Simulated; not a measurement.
# TiNi: the effect of functional

TiNi:

```
Ni Ti
1.0
     2.88370    0.00000    0.00000
     0.00000    4.10620    0.00000
    -0.64457    0.00000    4.62268
Ni Ti
2 2
Cartesian
  -0.0011 3.0796 0.8080
  2.2402 1.0266 3.8146
  1.5161 1.0266 1.3017
  0.7230 3.0796 3.3209
```

Alike in all runs:

* Program: an electronic-structure code
* Task: band structure
* Potentials or basis: all-electron LAPW, scalar-relativistic
* Basis error allowed: 0.002 eV/atom
* k mesh: 9 × 7 × 6
* Occupations: fermi-dirac, width 0.05 eV
* Spin: collinear spin, ferromagnetic start
* Starting moments: [1.0, 1.0, 1.0, 1.0] μB

```tsv
functional	cutoff	pressure (GPa)	largest force (eV/Å)
PBEsol	274 eV (chosen from the basis error)	-5.9	0.14
LDA	273 eV (chosen from the basis error)	-11.3	0.19
r2SCAN	274 eV (chosen from the basis error)	?	?
```

Problem. What does the run with functional r2SCAN give?

Solution. Pressure -3.2 GPa; largest force 0.16 eV/Å.

Caveats: the starting moments weren't kept.

Wall-clock times with 4 atoms in the input: LDA band structure, 42 s; PBEsol band structure, 42 s; r2SCAN band structure, 75 s. They ran on 4 threads of Arm Neoverse V2. The times give a sense of scale, and aren't a controlled comparison. The hosts were shared with other jobs. The program was a development build.
